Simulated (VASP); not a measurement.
Crystal: Mg3Sb2.

```
Sb Mg
1.0
     4.58200    0.00000    0.00000
    -2.29100    3.96813    0.00000
     0.00000    0.00000    7.24400
Sb Mg
2 3
Direct
  0.66667 0.33333 0.76500
  0.33333 0.66667 0.23500
  0.00000 0.00000 0.00000
  0.66667 0.33333 0.37000
  0.33333 0.66667 0.63000
```

```yaml
Program: VASP 6.6.1
Task: relaxation of cell and atoms
Functional: PBE
Dispersion: D4
Potentials_or_basis: VASP PAW PBE potentials, release 64 (Sb, Mg)
Cutoff: 600 eV
k_mesh: 7 × 7 × 4
Occupations: fermi-dirac, width 0.05 eV
Spin: no spin polarisation
```

At the start: pressure -0.8 GPa; volume 26.34 Å³/atom.

Problem. Where does the relaxation end?

Solution. Over 10 steps the energy falls by 10.7 meV/atom and the volume is 25.57 Å³/atom (-2.9 %); space group P-3m1 (No. 164, to 0.05 Å).

The path:
```csv
step,energy change (eV),largest force (eV/Å),pressure (GPa),volume (Å³)
1,0.0000,0.4902,-0.83,131.71
2,-0.0307,0.3662,-0.10,129.14
3,-0.0392,0.2584,0.62,126.91
4,-0.0510,0.0721,0.06,127.91
5,-0.0521,0.0402,-0.16,128.33
6,-0.0534,0.0166,-0.01,127.86
7,-0.0535,0.0104,0.03,127.74
8,-0.0535,0.0098,0.02,127.73
9,-0.0535,0.0057,0.00,127.82
10,-0.0535,0.0050,-0.01,127.83
```

Final structure:
```cif
data_structure
_symmetry_space_group_name_H-M 'P 1'
_symmetry_Int_Tables_number 1
_cell_length_a 4.5398
_cell_length_b 4.5398
_cell_length_c 7.1621
_cell_angle_alpha 90.000
_cell_angle_beta 90.000
_cell_angle_gamma 120.000
_cell_volume 127.83
loop_
_atom_site_label
_atom_site_type_symbol
_atom_site_fract_x
_atom_site_fract_y
_atom_site_fract_z
_atom_site_occupancy
Sb1 Sb 0.66667 0.33333 0.77666 1
Sb2 Sb 0.33333 0.66667 0.22334 1
Mg1 Mg 0.00000 0.00000 0.00000 1
Mg2 Mg 0.66667 0.33333 0.36803 1
Mg3 Mg 0.33333 0.66667 0.63197 1
```

Time and hardware: the PBE+D4 cell relaxation behind this (5 atoms in its input) took 3 min on one MPI rank of AMD EPYC 9R45 (Zen 5). Launch command: `mpirun -np 1 vasp_std > vasp.out`. The host was shared with other jobs, which can slow a run.
